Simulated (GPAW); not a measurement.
# SnS2 (Berndtite-2T) (P-3m1) in GPAW: a series of runs, part 2 of 3

GPAW 26.7.0.

## Step 3: Band structure, optPBE-vdW, spin-orbit coupling, no magnetisation

File run.py:

```python
import numpy as np
from ase.dft.bandgap import bandgap
from ase.io import write
from ase.spacegroup import crystal
from gpaw import GPAW, PW
from gpaw.spinorbit import soc_eigenstates

# Sn 1a
# S 2d
atoms = crystal(['Sn', 'S'],
                basis=[[0.0, 0.0, 0.0],
                       [0.6666666667, 0.3333333333, 0.75]],
                spacegroup=164, setting=1,  # P-3m1
                cellpar=[3.639, 3.639, 5.868, 90.0, 90.0, 120.0],
                primitive_cell=True)

calc = GPAW(mode=PW(600),
            xc={'name': 'optPBE-vdW', 'backend': 'libvdwxc'},
            kpts={'size': (6, 6, 3), 'gamma': True},
            occupations={'name': 'fermi-dirac', 'width': 0.05},
            nbands=24,
            convergence={'density': 1e-05, 'energy': 1e-05},
            maxiter=150,
            txt='gpaw.txt')
atoms.calc = calc
energy = atoms.get_potential_energy()
forces = atoms.get_forces()
calc.write('gs.gpw')
write('result.traj', atoms)
print(f'Energy: {energy:.6f} eV')
print('Forces (eV/A):')
print(forces.round(4))
print('Fermi level:', round(calc.get_fermi_level(), 4), 'eV')
print(f'Gap: {bandgap(calc)[0]:.4f} eV, direct: {bandgap(calc, direct=True)[0]:.4f} eV')

path = atoms.cell.bandpath('GMKGALHA,LM,KH', npoints=100, eps=1e-4)
bs_calc = calc.fixed_density(kpts=path, symmetry='off', nbands=38,
                             convergence={'bands': 'CBM+6.0', 'eigenstates': 1e-6}, txt='bands.txt')
bs = bs_calc.band_structure()
bs.write('bs.json')
print(f'Gap on the path: {bandgap(bs_calc)[0]:.4f} eV')

soc = soc_eigenstates(bs_calc, theta=90, phi=0)
np.savetxt('soc_bands.dat', soc.eigenvalues(), fmt='%.4f')
mesh = soc_eigenstates('gs.gpw', theta=90, phi=0)
np.savetxt('soc_mesh.dat', mesh.eigenvalues(), fmt='%.4f')
print('Fermi level with spin-orbit coupling:', round(mesh.fermi_level, 4), 'eV')
```

Potentials or basis: GPAW PAW data sets (gpaw-data 1.2.1), pw.

The run is started by

```bash
$ OMP_NUM_THREADS=1 python run.py
```

gpaw.txt:

```text
__  _  _
 | _ |_)|_||  |
 |__||  | ||/\| - 26.7.0

Input parameters:
  mode=PW(ecut=600.0),
  convergence={'density': 1e-05, 'energy': 1e-05},
  kpts=MonkhorstPack(size=(6, 6, 3), gamma=True),
  maxiter=150,
  nbands=24,
  occupations=Occupations(name='fermi-dirac', width=0.05),
  xc=XC(name='optPBE-vdW', backend='libvdwxc')

Diagonalizing LCAO Hamiltonian
Converting LCAO to pw mode

            S

         S

       Sn

Atoms  # Å, Bohr magnetons
|   | symbol |         x |        y |        z |    initial magnetic moments |
|---|--------|-----------|----------|----------|-----------------------------|
| 0 |     Sn |  0.000000 | 0.000000 | 0.000000 | ( 0.0000,  0.0000,  0.0000) |
| 1 |      S |  1.819500 | 1.050489 | 4.401000 | ( 0.0000,  0.0000,  0.0000) |
| 2 |      S | -0.000000 | 2.100978 | 1.467000 | ( 0.0000,  0.0000,  0.0000) |

Unit cell  # Å
| periodic |         x |        y |        z |  lengths |     angles |
|----------|-----------|----------|----------|----------|------------|
|      yes |  3.639000 | 0.000000 | 0.000000 | 3.639000 |  90.000000 |
|      yes | -1.819500 | 3.151466 | 0.000000 | 3.639000 |  90.000000 |
|      yes |  0.000000 | 0.000000 | 5.868000 | 5.868000 | 120.000000 |

Number of symmetries: 12
Symmetry operations  # r_c * U_cc + t_c -> r_c
|    | kind |            matrix            |
|----|------|------------------------------|
|  0 |  σ   |  1, 1, 0,  0,-1, 0,  0, 0, 1 |
|  1 |  S6  |  1, 1, 0, -1, 0, 0,  0, 0,-1 |
|  2 |  E   |  1, 0, 0,  0, 1, 0,  0, 0, 1 |
|  3 |  C2  |  1, 0, 0, -1,-1, 0,  0, 0,-1 |
|  4 |  C2  |  0, 1, 0,  1, 0, 0,  0, 0,-1 |
|  5 |  C3  |  0, 1, 0, -1,-1, 0,  0, 0, 1 |
|  6 |  S6  |  0,-1, 0,  1, 1, 0,  0, 0,-1 |
|  7 |  σ   |  0,-1, 0, -1, 0, 0,  0, 0, 1 |
|  8 |  σ   | -1, 0, 0,  1, 1, 0,  0, 0, 1 |
|  9 |  i   | -1, 0, 0,  0,-1, 0,  0, 0,-1 |
| 10 |  C3  | -1,-1, 0,  1, 0, 0,  0, 0, 1 |
| 11 |  C2  | -1,-1, 0,  0, 1, 0,  0, 0,-1 |

BZ-sampling:
  Number of BZ points: 108
  Number of IBZ points: 17

  Monkhorst-Pack size: [6, 6, 3]
  Monkhorst-Pack shift: [0.08333333333333333, 0.08333333333333333, 0.0]

K-points  # in reciprocal-cell coordinates
|     |                                coordinates |     weight |
|-----|--------------------------------------------|------------|
|   0 | (  0.00000000,   0.00000000,   0.00000000) | 0.00925926 |
|   1 | (  0.00000000,   0.00000000,   0.33333333) | 0.01851852 |
[... 67 lines left out ...]
      type: gauss
      rc: 0.24  # [Å]
      lmax: 2
    cutoffs:
      filter: 1.77  # [Å]
      core: 1.66  # [Å]
    projectors
    | kind |    occ | energy [eV] | rcut [Å] |
    |------|--------|-------------|----------|
    |   3s |  2.000 |     -17.254 |    0.974 |
    |   3p |  4.000 |      -7.008 |    0.979 |
    |    s |        |       9.957 |    0.974 |
    |    p |        |      20.203 |    0.979 |
    |    d |        |       0.000 |    0.900 |

    Using partial waves for S as LCAO basis

Reference energy: -189725.933102  # eV

eigensolver:
  PPCG
  Converge bands: occupied
  niter=2

density mixing:
  MSR1-Mixer
  Pratt-step length: 0.05
  Maximum mixing coefficient: 0.75
  Old densities: 10
  SVD Regularization: 0.005
  Good broyden scale: 1.0
  Trust region scale: 1.0
  Backstep threshold: 4.0
  History deletion threshold: 6.0
  Fourier metric: weight=20.0, sigma=0.015

occupation numbers:
  Fermi-Dirac:
    width: 0.0500  # eV

poisson solver:
  ecut: 4800.0  # eV

xc functional:
  name: vdW-optPBE with libvdwxc
  Mode: serial
  Semilocal: GGA_X_OPTPBE_VDW+LDA_C_PW with 2 nearest neighbor stencil
  Corresponding non-local functional: vdW-DF
  Local blocksize: 42 x 42 x 70
  PAW datasets: PBE

convergence criteria:
- Maximum integral of absolute [dens]ity change: 1e-05 electrons / valence electron
- Maximum [total energy] change in last 3 cyles: 1e-05 eV / valence electron
- Maximum integral of absolute [eigenst]ate change: 4e-08 eV^2 / valence electron
maximum number of iterations: 150

SCF iterations
|iter     | |      energy | eigst |  dens |
|---------|-|-------------|-------|-------|
|iter:   1| |  -51.857371 | +0.09 |       |
|iter:   2| |  -51.749601 | -1.75 | -1.12 |
|iter:   3| |  -51.399778 | -1.50 | -1.16 |
|iter:   4| |  -51.375221 | -2.51 | -1.63 |
|iter:   5| |  -51.376675 | -3.92 | -2.03 |
|iter:   6| |  -51.377050 | -3.85 | -2.32 |
|iter:   7| |  -51.377066 | -5.59 | -3.31 |
|iter:   8| |  -51.377068c| -6.78 | -3.84 |
|iter:   9| |  -51.377068c| -7.94c| -4.48 |
|iter:  10| |  -51.377068c| -8.49c| -5.39c|

Converged in 10 steps
Energy contributions relative to reference atoms: (reference = -189725.933102)

Energy contributions:
  Kinetic:          30.118640
  Coulomb:         -26.805812
  Zero:             -0.213705
  External:          0.000000
  Xc:              -54.476191
  Entropy:          -0.000000
  Spinorbit:         0.000000
  ----------------------------
  Free energy:     -51.377068
  Extrapolated:    -51.377068

dipole moment: (-6.023914, -10.433725, -19.427495)  # |e|*Ang

Fermi level: 5.470
Eigenvalues  # (at kpt = [0.000, 0.000, 0.000])
| band index |      eig [eV] | occ [0-2] |
|------------|---------------|-----------|
|          0 |       -16.487 |     2.000 |
|        ... |               |           |
|          5 |        -9.071 |     2.000 |
|          6 |        -6.995 |     2.000 |
|          7 |        -0.862 |     2.000 |
|          8 |         4.091 |     2.000 |
|          9 |         4.091 |     2.000 |
|         10 |         4.369 |     2.000 |
[... 8 lines left out ...]
|         19 |        14.299 |     0.000 |
|         20 |        15.504 |     0.000 |
|        ... |               |           |
|         23 |        16.531 |     0.000 |

Gap: 1.458 eV
Transition (v -> c):
  (s=0, k=0, n=12, [0.00, 0.00, 0.00]) -> (s=0, k=16, n=13, [0.50, 0.50, 0.33])
Direct/indirect transitions are different
Direct gap: 1.982 eV
Transition at: (s=0, k=0, n=12, [0.00, 0.00, 0.00])

Forces  # eV/Ang
|        x |        y |        z |
|----------|----------|----------|
|  0.00000 | -0.00000 |  0.00000 |  # Sn   0
|  0.00000 |  0.00000 | -0.48954 |  # S    1
| -0.00000 | -0.00000 |  0.48954 |  # S    2

# Writing to gs.gpw (mode='')
```

bands.txt:

```text
Diagonalizing LCAO Hamiltonian
Converting LCAO to pw mode
convergence criteria:
- Maximum integral of absolute [eigenst]ate change: 1e-06 eV^2 / valence electron
maximum number of iterations: 150

SCF iterations
|iter     | |      energy | eigst |  dens |
[... 106 lines left out ...]
         [0.5       , 0.        , 0.        ],
         [0.33333333, 0.33333333, 0.        ],
         [0.33333333, 0.33333333, 0.07142857],
         [0.33333333, 0.33333333, 0.14285714],
         [0.33333333, 0.33333333, 0.21428571],
         [0.33333333, 0.33333333, 0.28571429],
         [0.33333333, 0.33333333, 0.35714286],
         [0.33333333, 0.33333333, 0.42857143],
         [0.33333333, 0.33333333, 0.5       ]])),
  maxiter=150,
  nbands=38,
  occupations=Occupations(name='fermi-dirac', width=0.05),
  symmetry=Symmetry(point_group=False, time_reversal=False),
  xc=XC(name='optPBE-vdW', backend='libvdwxc')
```

Results:

- Free energy: -51.3771 eV
- Largest force: 0.490 eV/Å
- Band gap on the k mesh: 1.45 eV, indirect (least direct gap 1.97 eV)
- Band gap along the path: 1.45 eV, indirect (least direct gap 1.97 eV)

Forces on the atoms (eV/Å):
```
Sn   0.000  0.000  0.000
S    0.000  0.000 -0.490
S    0.000  0.000  0.490
```

Levels at the corners of the path, in eV from the valence-band top:
```
point  band 22  band 23  band 24  band 25  band 26  band 27  band 28  band 29  band 30  band 31
    Γ    -0.42    -0.37    -0.37     0.00     0.00     1.97     1.97     3.71     3.71     5.26
    M    -2.54    -1.06    -1.06    -0.32    -0.32     1.73     1.73     4.52     4.52     6.00
    K    -3.20    -1.44    -1.44    -1.43    -1.43     2.03     2.03     6.86     6.86     7.12
    Γ    -0.42    -0.37    -0.37     0.00     0.00     1.97     1.97     3.71     3.71     5.26
    A    -0.69    -0.28    -0.28    -0.23    -0.23     3.12     3.12     3.78     3.78     5.02
    L    -1.79    -0.77    -0.77    -0.67    -0.67     1.51     1.51     4.71     4.71     5.56
    H    -3.59    -0.38    -0.38    -0.36    -0.36     3.06     3.06     5.28     5.28     5.51
    A    -0.69    -0.28    -0.28    -0.23    -0.23     3.12     3.12     3.78     3.78     5.02
    L    -1.79    -0.77    -0.77    -0.67    -0.67     1.51     1.51     4.71     4.71     5.56
    M    -2.54    -1.06    -1.06    -0.32    -0.32     1.73     1.73     4.52     4.52     6.00
    K    -3.20    -1.44    -1.44    -1.43    -1.43     2.03     2.03     6.86     6.86     7.12
    H    -3.59    -0.38    -0.38    -0.36    -0.36     3.06     3.06     5.28     5.28     5.51
```

Caveat: spin-orbit coupling was added after a scalar SCF, so levels and gaps hold it while energy, forces, pressure and moments don't; this program's spin-orbit splittings come out too wide for heavy elements; the PAW data sets were made with another functional, which shifts forces and pressure a little.

[end of part 2 of 3]
